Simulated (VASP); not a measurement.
Wanted: the native input for a VASP 6.6.1 run.

```
Task                               : band structure
Functional                         : HSE06
Potentials or basis                : VASP PAW PBE potentials, release 64 (Ca_sv, S)
Cutoff                             : 520 eV
k mesh                             : 6 × 6 × 6
Occupations                        : gaussian, width 0.02 eV
Spin                               : no spin polarisation
Ladder                             : free
Grid for exact exchange (PRECFOCK) : Fast
Screening parameter                : 0.2 1/A
Further INCAR settings             : ALGO = Normal; EDIFF = 1e-06; NBANDS = 15
```

The system is CaS (Oldhamite).

```
Ca S
1.0
     0.00000    2.84300    2.84300
     2.84300    0.00000    2.84300
     2.84300    2.84300    0.00000
Ca S
1 1
Direct
  0.00000 0.00000 0.00000
  0.50000 0.50000 0.50000
```

One way to write it, as run:

POSCAR

```
CaS
1.0
    0.0000000000      2.8430000000      2.8430000000
    2.8430000000      0.0000000000      2.8430000000
    2.8430000000      2.8430000000      0.0000000000
Ca S
1 1
Direct
    0.0000000000      0.0000000000      0.0000000000
    0.5000000000      0.5000000000      0.5000000000
```

INCAR.step1

```
PREC = Accurate ; ENCUT = 520
EDIFF = 1E-5 ; ISMEAR = 0
SIGMA = 0.02 ; LREAL = False
LASPH = True ; NELM = 60
ALGO = Normal ; ISIF = 2
LWAVE = True ; LCHARG = False
NBANDS = 15 ; GGA = PE
KPAR = 4
```

INCAR.step2

```
PREC = Accurate ; ENCUT = 520
EDIFF = 1E-6 ; ISMEAR = 0
SIGMA = 0.02 ; LREAL = False
LASPH = True ; NELM = 60
ALGO = Normal ; ISIF = 2
LWAVE = False ; LCHARG = False
GGA = PE ; LHFCALC = True
HFSCREEN = 0.2 ; PRECFOCK = Fast
NBANDS = 15 ; ISTART = 1
KPAR = 4
```

KPOINTS

```
regular mesh
0
Gamma
  6 6 6
```

KPOINTS_OPT

```
path GXWKGLUWLK,UX
8
line-mode
reciprocal
 0.0000000000  0.0000000000  0.0000000000  G
 0.5000000000  0.0000000000  0.5000000000  X

 0.5000000000  0.0000000000  0.5000000000  X
 0.5000000000  0.2500000000  0.7500000000  W

 0.5000000000  0.2500000000  0.7500000000  W
 0.3750000000  0.3750000000  0.7500000000  K

 0.3750000000  0.3750000000  0.7500000000  K
 0.0000000000  0.0000000000  0.0000000000  G

 0.0000000000  0.0000000000  0.0000000000  G
 0.5000000000  0.5000000000  0.5000000000  L

 0.5000000000  0.5000000000  0.5000000000  L
 0.6250000000  0.2500000000  0.6250000000  U

 0.6250000000  0.2500000000  0.6250000000  U
 0.5000000000  0.2500000000  0.7500000000  W

 0.5000000000  0.2500000000  0.7500000000  W
 0.5000000000  0.5000000000  0.5000000000  L

 0.5000000000  0.5000000000  0.5000000000  L
 0.3750000000  0.3750000000  0.7500000000  K

 0.6250000000  0.2500000000  0.6250000000  U
 0.5000000000  0.0000000000  0.5000000000  X
```

Potentials or basis: VASP PAW PBE potentials, release 64 (Ca_sv, S).

Command:

```bash
$ cat potpaw_PBE.64/Ca_sv/POTCAR potpaw_PBE.64/S/POTCAR > POTCAR
$ cp INCAR.step1 INCAR
$ mpirun -np 4 vasp_std > vasp.out
$ cp INCAR.step2 INCAR
$ mpirun -np 4 vasp_std > vasp.out
```

It gave:

```json
{"Pressure": "0.6 GPa", "Band gap on the k mesh": "3.41 eV, indirect (least direct gap 4.32 eV)", "Band gap along the path": "3.41 eV, indirect (least direct gap 4.32 eV)"}
```

Caveat: the PAW data sets were made with another functional, which shifts forces and pressure a little.

Wall time 20 min on 4 MPI ranks on Intel(R) Xeon(R) Platinum 8375C CPU @ 2.90GHz (Ice Lake) (shared host), peak memory 0.34 GiB a rank.
